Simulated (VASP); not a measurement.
# AgPd (R-3m) in VASP: notebook

Runs on AgPd. Level: PBE. Tasks: single point.

Program: VASP 6.6.1. These are calculated values, not measurements. Logs are shortened: lines on timing, memory, paths and dates and some standing lists are left out, and cuts for length are marked.

**1. The cell of the first run**

It takes space group R-3m (No. 166, trigonal). The conventional cell has a = 2.935 Å, b = 2.935 Å, c = 13.683 Å, α = 90.00°, β = 90.00°, γ = 120.00°. Ag (site symmetry -3m) is surrounded by 6 Pd at 2.84 Å and 6 Ag at 2.94 Å. Pd (site symmetry -3m) is surrounded by 6 Ag at 2.84 Å and 6 Pd at 2.94 Å.

The cell comes from a database or a generator and needn't be the stable form of this composition.

**2. Single point, PBE (biaxial strain in the a-b plane, c and atoms relaxed: +3.0 %)**

INCAR

```
ALGO = Fast
EDIFF = 1E-6
ENCUT = 520
GGA = PE
ISIF = 2
ISMEAR = 0
LASPH = T
LCHARG = F
LREAL = F
LWAVE = F
NBANDS = 40
NELM = 100
PREC = Accurate
SIGMA = 0.1
```

KPOINTS

```
k-points
0
Gamma
  15 15 4
```

POSCAR

```
AgPd
1.0
    2.9352947285      0.0000000000      0.0000000000
   -1.4676473643      2.5420398025      0.0000000000
    0.0000000000      0.0000000000     13.6833901698
Ag Pd
3 3
Direct
    0.0000000000      0.0000000000      0.0000000000
    0.6666666667      0.3333333333      0.3333333333
    0.3333333333      0.6666666667      0.6666666667
    0.6666666667      0.3333333333      0.8333333333
    0.3333333333      0.6666666667      0.1666666667
    0.0000000000      0.0000000000      0.5000000000
```

Potentials or basis: VASP PAW PBE potentials, release 64 (Ag, Pd).

Started as:

```console
$ cat potpaw_PBE.64/Ag/POTCAR potpaw_PBE.64/Pd/POTCAR > POTCAR
$ mpirun -np 1 vasp_std > vasp.out
```

OUTCAR:

```text
EDIFF = 1E-6
   ENCUT = 520
   GGA = PE
   ISIF = 2
   ISMEAR = 0
   LASPH = T
   LREAL = F
   NELM = 100
   PREC = Accurate

 ion  position               nearest neighbor table
   1  0.000  0.000  0.000-   4 2.84   5 2.84   4 2.84   5 2.84   4 2.84   5 2.84
   2  0.667  0.333  0.333-   5 2.84   5 2.84   5 2.84   6 2.84   6 2.84   6 2.84
   3  0.333  0.667  0.667-   4 2.84   4 2.84   4 2.84   6 2.84   6 2.84   6 2.84
   4  0.667  0.333  0.833-   3 2.84   3 2.84   3 2.84   1 2.84   1 2.84   1 2.84
   5  0.333  0.667  0.167-   2 2.84   2 2.84   2 2.84   1 2.84   1 2.84   1 2.84
   6  0.000  0.000  0.500-   2 2.84   3 2.84   2 2.84   3 2.84   2 2.84   3 2.84

  LATTYP: Found a hexagonal cell.
 ALAT       =     2.9352947285
 C/A-ratio  =     4.6616750396

  Lattice vectors:

 A1 = (   2.9352947285,   0.0000000000,   0.0000000000)
 A2 = (  -1.4676473643,   2.5420398025,   0.0000000000)
 A3 = (   0.0000000000,   0.0000000000,  13.6833901698)

Analysis of symmetry for initial positions (statically):
=====================================================================
 Subroutine PRICEL returns following result:

  LATTYP: Found a trigonal (rhomboedric) cell.
 ALAT       =     4.8657879564
 COS(alpha) =     0.8180437092

  Lattice vectors:

 A1 = (   1.4676473641,  -0.8473466007,  -4.5611300561)
 A2 = (  -1.4676473639,  -0.8473466010,  -4.5611300575)
 A3 = (  -0.0000000002,   1.6946932018,  -4.5611300561)

   3 primitive cells build up your supercell.

 Routine SETGRP: Setting up the symmetry group for a
 hexagonal supercell.

 Subroutine GETGRP returns: Found 12 space group operations
 (whereof 12 operations were pure point group operations)
 out of a pool of 24 trial point group operations.

The static configuration has the point symmetry D_3d.

Analysis of symmetry for dynamics (positions and initial velocities):
=====================================================================
 Subroutine PRICEL returns following result:

  LATTYP: Found a trigonal (rhomboedric) cell.
 ALAT       =     4.8657879564
 COS(alpha) =     0.8180437092

  Lattice vectors:

 A1 = (   1.4676473641,  -0.8473466007,  -4.5611300561)
 A2 = (  -1.4676473639,  -0.8473466010,  -4.5611300575)
 A3 = (  -0.0000000002,   1.6946932018,  -4.5611300561)

   3 primitive cells build up your supercell.

 Routine SETGRP: Setting up the symmetry group for a
 hexagonal supercell.

 Subroutine GETGRP returns: Found 12 space group operations
 (whereof 12 operations were pure point group operations)
 out of a pool of 24 trial point group operations.

The dynamic configuration has the point symmetry D_3d.

 Subroutine INISYM returns: Found 12 space group operations
 (whereof 12 operations are pure point group operations),
 and found     3 'primitive' translations

----------------------------------------------------------------------------------------

                                     Primitive cell

  volume of cell :      34.0335

  direct lattice vectors                    reciprocal lattice vectors
     1.467647364 -0.847346601 -4.561130056     0.340681292 -0.196692435 -0.073081304
    -1.467647364 -0.847346601 -4.561130058    -0.340681292 -0.196692436 -0.073081304
    -0.000000000  1.694693202 -4.561130056    -0.000000000  0.393384871 -0.073081304

  length of vectors
     4.865787956  4.865787958  4.865787956     0.400115651  0.400115651  0.400115651

  position of ions in fractional coordinates (direct lattice)
     0.000000000  0.000000000  0.000000000
     0.500000000  0.500000000  0.500000000

  ion indices of the primitive-cell ions
   primitive index   ion index
                 1           1
                 2           4

----------------------------------------------------------------------------------------

 KPOINTS: k-points

Automatic generation of k-mesh.
 Grid dimensions read from file:
 generate k-points for:   15   15    4

 Generating k-lattice:

  Cartesian coordinates                     Fractional coordinates (reciprocal lattice)
     0.022712086  0.013112829  0.000000000     0.066666667  0.000000000  0.000000000
     0.000000000  0.026225658  0.000000000     0.000000000  0.066666667  0.000000000
     0.000000000  0.000000000  0.018270326     0.000000000  0.000000000  0.250000000

  Length of vectors
     0.026225658  0.026225658  0.018270326

  Shift w.r.t. Gamma in fractional coordinates (k-lattice)
     0.000000000  0.000000000  0.000000000

 Subroutine IBZKPT returns following result:
 ===========================================

 Found    100 irreducible k-points:

 Following reciprocal coordinates:
            Coordinates               Weight
  0.000000  0.000000  0.000000      1.000000
  0.066667  0.000000  0.000000      6.000000
  0.133333  0.000000  0.000000      6.000000
  0.200000  0.000000  0.000000      6.000000
  0.266667  0.000000  0.000000      6.000000
  0.333333  0.000000  0.000000      6.000000
[... 16 lines left out ...]
  0.333333  0.200000  0.000000     12.000000
  0.400000  0.200000  0.000000      6.000000
 [... further k-points ...]
   k-points           NKPTS =    100   k-points in BZ     NKDIM =    100   number of bands    NBANDS=     40
   number of dos      NEDOS =    301   number of ions     NIONS =      6
   total plane-waves  NPLWV =  62208
   dimension x,y,z NGX =    24 NGY =   24 NGZ =  108
   dimension x,y,z NGXF=    48 NGYF=   48 NGZF=  216
   ions per type =               3   3
   NGX,Y,Z   is equivalent  to a cutoff of  13.59, 13.59, 13.12 a.u.
   NGXF,Y,Z  is equivalent  to a cutoff of  27.19, 27.19, 26.24 a.u.
 SYSTEM =  unknown system
   PREC   = accura    normal or accurate (medium, high low for compatibility)
   ISTART =      0    job   : 0-new  1-cont  2-samecut
   ICHARG =      2    charge: 1-file 2-atom 10-const
   ISPIN  =      1    spin polarized calculation?
   LNONCOLLINEAR =      F non collinear calculations
   LSORBIT =      F    spin-orbit coupling
   LASPH  =      T    aspherical Exc in radial PAW
   ENCUT  =  520.0 eV  38.22 Ry    6.18 a.u.   5.46  5.46 25.44*2*pi/ulx,y,z
   NELM   =    100;   NELMIN=  2; NELMDL= -5     # of ELM steps
   EDIFF  = 0.1E-05   stopping-criterion for ELM
   LREAL  =      F    real-space projection
   EDIFFG = 0.1E-04   stopping-criterion for IOM
   NSW    =      0    number of steps for IOM
   IBRION =     -1    ionic relax: 0-MD 1-quasi-New 2-CG
   NFREE  =      0    steps in history (QN), initial steepest desc. (CG)
   ISIF   =      2    stress and relaxation
   ISYM   =      2    0-nonsym 1-usesym 2-fastsym
   POTIM  = 0.5000    time-step for ionic-motion
   TEBEG  =    0.0;   TEEND  =   0.0 temperature during run
   PSTRESS=    0.0 pullay stress
   NELECT =      63.0000    total number of electrons
   NUPDOWN=      -1.0000    fix difference up-down
   EMIN   =  10.00;   EMAX   =-10.00  energy-range for DOS
   EFERMI =   0.00;   METHOD = LEGACY
   ISMEAR =     0;   SIGMA  =   0.10  broadening in eV -4-tet -1-fermi 0-gaus
   EFERMI_NEDOS =   21; number of points for ismear=-14 and -15
   IALGO  =     68    algorithm
   IMIX   =      4    mixing-type and parameters
     AMIX     =   0.40;   BMIX     =  1.00
     AMIX_MAG =   1.60;   BMIX_MAG =  1.00
  volume/ion in A,a.u.               =      17.02       114.83
  Fermi-wavevector in a.u.,A,eV,Ry     =   1.393731  2.633770 26.429144  1.942487
  Thomas-Fermi vector in A             =   2.517349
   LORBIT       =      0    0 simple, 1 ext, 2 COOP (PROOUT), +10 PAW based schemes
   GGA     = PE    functional components
   LHFCALC =     F    Hartree Fock is set to
   AEXX    =    0.0000 exact exchange contribution
   IVDW    =     0    specifies the selected vdW correction
   LEPSILON=     F    determine dielectric tensor
   LRPA    =     F    only Hartree local field effects (RPA)
 non-spin polarized calculation
 RMM-DIIS sequential band-by-band and
 Gauss-broadening in eV      SIGMA  =   0.10
  energy-cutoff  :      520.00
  volume of cell :      102.10
 maximum number of plane-waves:      2811
 NGX is ok and might be reduce to    24
   NGX = 11   NGY = 11   NGZ = 51

 number of electron      62.9999998 magnetization

 Free energy of the ion-electron system (eV)
  ---------------------------------------------------
  ext. energy  EPLUGINS =         0.00000000
  ---------------------------------------------------
  free energy    TOTEN  =       -24.05975969 eV

  energy without entropy =      -24.03926591  energy(sigma->0) =      -24.04951280

 E-fermi :   7.7385     XC(G=0): -12.2450

 val. band max:        7.7352073506   @ k =   0.2000   0.1333   0.5000
 cond. band min:       7.7419256805   @ k =   0.3333   0.0667   0.2500
 fundamental gap:      0.0067183299
 Fermi energy:         7.7384980821

 k-point     1 :       0.0000    0.0000    0.0000
  band No.  band energies     occupation
      1       1.0341      2.00000
      2       1.8238      2.00000
      3       1.8238      2.00000
      4       2.5014      2.00000
      5       2.7689      2.00000
      6       2.7689      2.00000
[... 32 lines left out ...]
     39      18.1166      0.00000
     40      23.3586      0.00000

 k-point     2 :       0.0667    0.0000    0.0000
  band No.  band energies     occupation
      1       1.1554      2.00000
      2       1.9336      2.00000
      3       1.9342      2.00000
      4       2.5680      2.00000
      5       2.8257      2.00000
      6       2.8313      2.00000
[... 32 lines left out ...]
     39      18.1917      0.00000
     40      23.2930      0.00000

 k-point     3 :       0.1333    0.0000    0.0000
  band No.  band energies     occupation
      1       1.5047      2.00000
      2       2.2289      2.00000
      3       2.2398      2.00000
      4       2.7454      2.00000
      5       2.9460      2.00000
      6       2.9878      2.00000
[... 32 lines left out ...]
     39      18.4318      0.00000
     40      22.0748      0.00000

 k-point     4 :       0.2000    0.0000    0.0000
  band No.  band energies     occupation
      1       2.0183      2.00000
      2       2.5375      2.00000
      3       2.6231      2.00000
      4       2.9459      2.00000
      5       3.0151      2.00000
      6       3.0928      2.00000
[... 32 lines left out ...]
     39      18.8498      0.00000
     40      19.7535      0.00000
[... 772 lines left out ...]
     39      15.6414      0.00000
     40      15.8452      0.00000

 k-point    23 :       0.3333    0.2000    0.0000
  band No.  band energies     occupation
      1       2.6833      2.00000
      2       2.9094      2.00000
      3       2.9263      2.00000
      4       3.0178      2.00000
      5       3.0954      2.00000
      6       3.1137      2.00000
[... 32 lines left out ...]
     39      15.3230      0.00000
     40      16.1570      0.00000

 k-point    24 :       0.4000    0.2000    0.0000
  band No.  band energies     occupation
      1       2.6514      2.00000
      2       2.8658      2.00000
      3       2.9832      2.00000
      4       2.9832      2.00000
      5       3.0541      2.00000
      6       3.0541      2.00000
[... 32 lines left out ...]
     39      14.5883      0.00000
     40      15.1358      0.00000

 [... further k-points ...]

------------------------ aborting loop because EDIFF is reached ----------------------------------------

  FORCE on cell =-STRESS in cart. coord.  units (eV):
  Direction    XX          YY          ZZ          XY          YZ          ZX
  --------------------------------------------------------------------------------------
  -------------------------------------------------------------------------------------
  Total       -3.6324311     -3.6324311     -0.1076810      0.0000000      0.0000000      0.0000000
  in kB      -57.0007002    -57.0007002     -1.6897481      0.0000000      0.0000000      0.0000000
  external PRESSURE =     -38.5637162 kB  Pullay stress =       0.0000000 kB

 VOLUME and BASIS-vectors are now :
 -----------------------------------------------------------------------------
  energy-cutoff  :      520.00
  volume of cell :      102.10
      direct lattice vectors                 reciprocal lattice vectors
     2.935294729  0.000000000  0.000000000     0.340681292  0.196692436  0.000000000
    -1.467647364  2.542039803  0.000000000     0.000000000  0.393384871  0.000000000
     0.000000000  0.000000000 13.683390170     0.000000000  0.000000000  0.073081304

 POSITION                                       TOTAL-FORCE (eV/Angst)
 -----------------------------------------------------------------------------------
      0.00000      0.00000      0.00000        -0.000000      0.000000     -0.000000
      1.46765      0.84735      4.56113         0.000000     -0.000000      0.000000
     -0.00000      1.69469      9.12226        -0.000000      0.000000     -0.000000
      1.46765      0.84735     11.40283         0.000000      0.000000      0.000000
     -0.00000      1.69469      2.28057        -0.000000      0.000000     -0.000000
      0.00000      0.00000      6.84170         0.000000      0.000000     -0.000000
 -----------------------------------------------------------------------------------
    total drift:                                0.000000      0.000000      0.000000

  FREE ENERGIE OF THE ION-ELECTRON SYSTEM (eV)
  ---------------------------------------------------
  free  energy   TOTEN  =       -24.0597596935 eV

  energy  without entropy=      -24.0392659090  energy(sigma->0) =      -24.04951280
```

Wall time 2.8 min (1 thread of Intel Xeon 6975P-C (Granite Rapids), shared host); peak memory 0.47 GiB.

What came out:

```yaml
Free_energy: -24.0598 eV
Pressure: -3.9 GPa
Band_gap_on_the_k_mesh: none (metal or under the smearing width)
```

Stress tensor (GPa, compression positive):
```
-5.70  0.00  0.00
 0.00 -5.70  0.00
 0.00  0.00 -0.17
```

[end of part 1 of 2]
